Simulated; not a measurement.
InAg₃: what symmetry allows forces and stress to be

```
CELL_PARAMETERS angstrom
4.51601 0.00000 0.00000
0.00000 4.14305 0.00000
0.00000 0.00000 4.14305
ATOMIC_POSITIONS crystal
In 0.96638 0.00000 0.00000
Ag 0.10448 0.50000 0.50000
Ag 0.46457 0.00000 0.50000
Ag 0.46457 0.50000 0.00000
```

Level of theory: DFT PBE, scalar-relativistic, plane waves, PAW.

Plane waves to 420 eV, a k mesh through Γ of 8×10×10 on the computed 4-atom cell and Gaussian smearing (0.10 eV); no spin polarisation.

This distorted cell has space group P4mm, with 8 operations.

**Question.** Without a calculation: in which directions can each atom feel a force?

**Answer.** A force must be left unchanged by every operation that keeps its atom in place, so it lies in the space that those operations leave fixed. Atoms that the group maps onto each other feel forces of one size.
| atom | site symmetry | operations at the site | equivalent to atom | allowed force (Cartesian) |
| --- | --- | --- | --- | --- |
| In1 | 4mm | 8 | 1 | along (1.00, 0.00, 0.00) |
| Ag2 | 4mm | 8 | 2 | along (1.00, 0.00, 0.00) |
| Ag3 | 2mm. | 4 | 3 | along (1.00, 0.00, 0.00) |
| Ag4 | 2mm. | 4 | 3 | along (1.00, 0.00, 0.00) |

That leaves 3 independent force components of 12, tied by 1 condition that the forces sum to zero, so 2 remain. A relaxation in this cell that keeps the symmetry moves the atoms in these directions alone.

**Question.** And the stress tensor?

**Answer.** It must be invariant under the point group, which leaves 2 independent components: yz, xz, xy vanish; yy = zz.

**Question.** Do the computed values obey this?

**Answer.** Yes. Forces (eV/Å):
```
In1 -0.266  0.000  0.000
Ag2 -2.424  0.000  0.000
Ag3  1.345  0.000  0.000
Ag4  1.345  0.000  0.000
```

Stress (GPa, compression positive, xx yy zz yz xz xy): 5.34 5.81 5.81 0.00 0.00 0.00. The program imposes the same operations on density, forces and stress, so this confirms the analysis and is no independent test of the calculation.

Run time: the PBE single point behind this (4 atoms in its input) took 31 s of wall time on one thread (processor not recorded). The program was a development build.
